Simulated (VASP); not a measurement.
Crystal: SrTe.

```
Te Sr
1.0
     4.08792    0.00000    0.00000
     0.00000    4.08792    0.00000
     0.00000    0.00000    4.08792
Te Sr
1 1
Direct
  0.50000 0.50000 0.50000
  0.00000 0.00000 0.00000
```

The cell comes from a database or a generator and needn't be the stable form of this composition.

Base run:

| Property | Result |
| --- | --- |
| Program | VASP 6.6.1 |
| Functional | PBE |
| Potentials or basis | VASP PAW PBE potentials, release 64 (Te, Sr_sv) |
| Cutoff | 250 eV |
| k mesh | 4 × 4 × 4 |
| Occupations | gaussian, width 0.02 eV |
| Spin | no spin polarisation |

Its results: band gap on the k mesh 0.44 eV, direct.

**Question.** After a change of settings the same cell gave: band gap on the k mesh 1.36 eV, indirect (least direct gap 1.60 eV). Which change was it?
A. potentials or basis from VASP PAW PBE potentials, release 64 (Te, Sr_sv) to VASP PAW PBE potentials, release 64 (Te_GW, Sr_sv_GW); cutoff from 250 eV to 450 eV; k mesh from 4 × 4 × 4 to 6 × 6 × 6
B. cutoff from 250 eV to 520 eV; k mesh from 4 × 4 × 4 to 3 × 3 × 3
C. cutoff from 250 eV to 520 eV; k mesh from 4 × 4 × 4 to 6 × 6 × 6; further incar settings from ALGO = Normal; EDIFF = 1e-07 to ALGO = Normal; EDIFF = 1e-08
D. cutoff from 250 eV to 520 eV; k mesh from 4 × 4 × 4 to 6 × 6 × 6

**Answer.** B.

Caveats: some runs use coarse meshes; spin-orbit coupling is left out, which moves the levels of the heavy elements; an odd mesh through Γ misses points on the zone boundary, where band edges often lie (some runs).

Run times: 7 timed runs behind this (inputs of 2 atoms) needed 8 s to 3.3 min of wall time each (median 31 s), on one MPI rank of Intel Xeon 6975P-C (Granite Rapids). Of these: PBE single point, 8 s; PBE band structure (3 runs), 10 to 31 s each; PBE band structure with spin-orbit coupling, 3 min. Launch command of the longest: `mpirun -np 1 vasp_std > vasp.out`. Each time covers all that its run computed. The hosts were shared with other jobs.
